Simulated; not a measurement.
A plane-wave DFT run (scalar-relativistic PAW potentials unless the input names others): input and command.

```yaml
crystal:
  lattice:
    - [3.9621891203, 0.0, 0.0]
    - [-1.9810945601, 3.4313564328, 0.0]
    - [0.0, 0.0, 22.856443849]
  atoms:
    - { symbol: As, position: [1.1407428783, 1.2814857565, 0.0693300383] }
    - { symbol: Ga, position: [0.4697393896, 0.9394787792, 0.1054393555] }
    - { symbol: As, position: [1.4241354193, 1.8482708386, 0.2105776785] }
    - { symbol: Ga, position: [0.7532450781, 1.5064901561, 0.2474571662] }
    - { symbol: As, position: [1.7166603091, 2.4333206181, 0.3526932003] }
    - { symbol: Ga, position: [1.0458580931, 2.0917161862, 0.3892767164] }
    - { symbol: As, position: [2.0081970578, 3.0163941156, 0.4944130975] }
    - { symbol: Ga, position: [1.3377692669, 2.6755385338, 0.5308808101] }
    - { symbol: As, position: [2.297659004, 3.5953180081, 0.6358366758] }
    - { symbol: Ga, position: [1.6284422063, 3.2568844127, 0.6735836555] }
    - { symbol: Al, position: [1.58612286, 3.17224572, 0.781678191] }
    - { symbol: As, position: [1.9166340485, 3.8332680971, 0.8214966358] }
    - { symbol: Al, position: [1.840368978, 3.6807379561, 0.9243016931] }
    - { symbol: As, position: [2.1677719863, 4.3355439725, 0.961782946] }
basis:
  ecutwfc: 420
kpoints:
  mp_grid: { grid: [9, 9, 2] }
hamiltonian:
  xc: lda
scf:
  occupations: { method: gaussian, width: 0.05 }
  max_iter: 5
output:
  forces: true
  eigenvalues: true
  stress: true
```

```bash
dft run input.yaml --threads 4 --pin off --max-ram 8192MiB --backend cpu --events-out ev --progress --plain --runs-dir out
```

Abridged log:
```
Basis set: ecut = 420 eV, 6113 PW (Γ)
Bands: 106, of which v1, the nominal top of the filled ones, is band 88 counted from 1 (87 counted from 0)
Symmetry: 2 space group operations
k-points: 50 of 162 (time reversal used)
SCF iter   1: F=—  HF=-52980.040346 eV  |F-HF|=—  |Δ(HF+E_count)|=         —  Δρ=5.15e-3  dr2=1.09e0  ethr=1.77e-3  ⟨swp⟩=6.0  Hψ=19268  notcnv=0  defer=69
SCF iter   2: F=—  HF=-52980.484006 eV  |F-HF|=—  |Δ(HF+E_count)|=   4.44e-1  Δρ=1.01e-2  dr2=1.85e1  ethr=6.18e-4  ⟨swp⟩=3.0  Hψ=6850  notcnv=0  defer=613  recentre
SCF iter   3: F=—  HF=-52979.983379 eV  |F-HF|=—  |Δ(HF+E_count)|=   5.01e-1  Δρ=3.57e-3  dr2=6.01e-1  ethr=6.18e-4  ⟨swp⟩=6.8  Hψ=37584  notcnv=0
SCF iter   4: F=—  HF=-52979.939233 eV  |F-HF|=—  |Δ(HF+E_count)|=   4.41e-2  Δρ=1.08e-3  dr2=1.83e-2  ethr=3.41e-4  ⟨swp⟩=6.7  Hψ=28466  notcnv=0
automatic band count: iteration 4 solves 102 bands in place of 106: the levels show a gap, and the empty bands left out lie too high to hold charge; the band table lists the bands solved (type scf.n_extra_bands for more)
SCF iter   5: F=—  HF=-52979.935937 eV  |F-HF|=—  |Δ(HF+E_count)|=   3.30e-3  Δρ=2.34e-4  dr2=2.08e-3  ethr=1.04e-5  ⟨swp⟩=7.5  Hψ=39212  notcnv=0
automatic band count: iteration 5 solves 106 bands in place of 102: the SCF can't look for a level among the bands left out, or has no iteration left to take one in, so it keeps every band
```

Question: Find the fault.

Answer: The fault is too few SCF iterations (scf.max_iter: not typed → 5, the first being the value of the sound run). Setting it back cures it. The log, from which this was withheld above, says: «Error: did not converge after 5 iterations: dr2 = 2.08e-3 (threshold 1.00e-7), under the density mixer `msr1`, which `scf.mixing.algorithm: auto` chose by the deck's other keys (type `scf.mixing.algorithm: msr1` to keep it); raise `scf.max_iter`, which need not help a stalled SCF, or adjust the mixing (`scf.mixing`) or, under a smearing, its width (`scf.occupations.width` …» The run stopped without converging. A reference run on usual settings, whose relaxation ended at this geometry, converged, and the end of its own relaxation has pressure 0.24 GPa, largest force 0.015 eV/Å, no gap on the mesh.

It took 83 s on 4 threads of Arm Neoverse V1 (shared host), peak memory 1.5 GiB.